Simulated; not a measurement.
Input and command of a calculation (plane waves; scalar-relativistic PAW potentials unless the input names others):

```yaml
crystal:
  lattice:
    - [0.0, 0.0, 4.9938171177]
    - [5.2842308228, 0.0, 0.0]
    - [-2.6421154115, 4.576278132, 0.0]
  atoms:
    - { symbol: Si, position: [-0.0300371432, 0.0, 0.0] }
    - { symbol: Si, position: [0.5, 0.0, 0.0] }
    - { symbol: Si, position: [0.0, 0.0, 0.5] }
    - { symbol: Si, position: [0.5, 0.0, 0.5] }
    - { symbol: Si, position: [0.0, 0.5, 0.0] }
    - { symbol: Si, position: [0.5, 0.5, 0.0] }
    - { symbol: Si, position: [0.0, 0.5, 0.5] }
    - { symbol: Si, position: [0.5, 0.5, 0.5] }
basis:
  ecutwfc: 420
kpoints:
  mp_grid: { grid: [12, 12, 12] }
hamiltonian:
  xc: pbe
scf:
  occupations: { method: fixed }
  max_iter: 50
output:
  forces: true
  eigenvalues: true
  stress: true
```

```bash
dft run input.yaml --threads 1 --pin off --max-ram 2560MiB --backend cpu --events-out ev --progress --plain --runs-dir out
```

Abridged log:
```
Basis set: ecut = 420 eV, 2387 PW (Γ), exchange–correlation on 72×72×72 points (8 copies of the dense FFT grid, shifted against one another)
Bands: 24, of which v1, the nominal top of the filled ones, is band 16 counted from 1 (15 counted from 0)
Symmetry: 12 space group operations
k-points: 133 of 1728 (time reversal used)
SCF iter   1: F=—  HF=-5083.441560 eV  |F-HF|=—  |Δ(HF+E_count)|=         —  Δρ=2.39e-3  dr2=8.74e-3  ethr=1.77e-3  ⟨swp⟩=4.8  Hψ=14715  notcnv=0  defer=723
SCF iter   2: F=—  HF=-5083.440694 eV  |F-HF|=—  |Δ(HF+E_count)|=   8.66e-4  Δρ=1.15e-3  dr2=2.03e-3  ethr=2.73e-5  ⟨swp⟩=2.2  Hψ=5933  notcnv=0  defer=778
SCF iter   3: F=—  HF=-5083.440294 eV  |F-HF|=—  |Δ(HF+E_count)|=   4.00e-4  Δρ=6.03e-4  dr2=6.68e-4  ethr=6.34e-6  ⟨swp⟩=2.6  Hψ=4898  notcnv=0  defer=788
SCF iter   4: F=—  HF=-5083.440197 eV  |F-HF|=—  |Δ(HF+E_count)|=   9.69e-5  Δρ=9.72e-5  dr2=1.32e-5  ethr=2.09e-6  ⟨swp⟩=2.1  Hψ=4677  notcnv=0  defer=642
SCF iter   5: F=—  HF=-5083.440079 eV  |F-HF|=—  |Δ(HF+E_count)|=   1.18e-4  Δρ=4.78e-5  dr2=3.24e-6  ethr=4.13e-8  ⟨swp⟩=1.8  Hψ=4462  notcnv=0  defer=496
SCF iter   6: F=—  HF=-5083.440079 eV  |F-HF|=—  |Δ(HF+E_count)|=   7.02e-7  Δρ=1.20e-5  dr2=2.77e-7  ethr=1.01e-8  ⟨swp⟩=2.0  Hψ=4912  notcnv=0  defer=496
SCF iter   7: F=-5083.440079 eV  HF=-5083.440079 eV  |F-HF|=2.13e-8  |Δ(HF+E_count)|=   8.46e-8  Δρ=3.96e-6  dr2=3.10e-8  ethr=3.13e-10  ⟨swp⟩=13.0  Hψ=20677  notcnv=0
SCF 1 converged in 7 iterations: F = -5083.440079 eV  dr2 = 3.10e-8
SCF converged after 7 iterations
Free energy (F): -5083.440079 eV
Harris-Foulkes:  -5083.440079 eV  (|F-HF|=2.13e-8)
Internal energy: -5083.440079 eV  (E = F + TS)
E sigma→0 (E₀):  -5083.440079 eV
Fermi energy:    11.323382 eV
--- Forces (eV/Å), atoms counted from 1 ---
  atom   1  Si     0.00000000     0.00000000     0.79863534
  atom   2  Si     0.00000000     0.00000000    -0.62557819
  atom   3  Si     0.00000000     0.00000000     0.10040008
  atom   4  Si     0.00000000     0.00000000    -0.15808323
  atom   5  Si     0.00000000     0.00000000     0.10040008
  atom   6  Si     0.00000000     0.00000000    -0.15808323
  atom   7  Si     0.00000000     0.00000000     0.10040008
  atom   8  Si     0.00000000     0.00000000    -0.15808323
--- Stress (GPa, compression-positive) ---
       -0.325789       0.000000       0.000000
        0.000000      -0.325789       0.000000
        0.000000       0.000000       0.505214
  P = ⅓ Tr σ = -0.0488 GPa (-0.488 kbar)
```

Question: What should be changed?

Answer: The fault is fixed occupations on a metal: they fill the same number of bands at every k-point, while the true filling differs from point to point (scf.occupations: {"method": "gaussian", "width": 0.15} → {"method": "fixed"}, the first being the value of the sound run). Setting it back cures it. The log, from which this was withheld above, says: «WARN: a fill by count may have filled part of one level: at k-index 113 the highest filled band, 10.830497 eV, and the lowest empty band, 10.830497 eV, stand 1.776e-15 eV apart, within the solve's uncertainty, 3.162e-4 eV. If they are one level, whatever splits it, however little, can move the result. A smearing (`scf.occupations.method` with a `width`) well over the split that the run's distortions make …» The run converged all the same, with an energy at zero smearing 64.74 meV/atom above the reference's, pressure -0.05 GPa, largest force 0.799 eV/Å, no gap on the mesh, so convergence alone doesn't show that an input is right. A reference run from the same start on usual settings converged with pressure 0.40 GPa, largest force 1.050 eV/Å, no gap on the mesh.

The run took 17 s on 1 thread of Intel(R) Xeon(R) 6975P-C (Granite Rapids) (shared host), peak memory 0.59 GiB.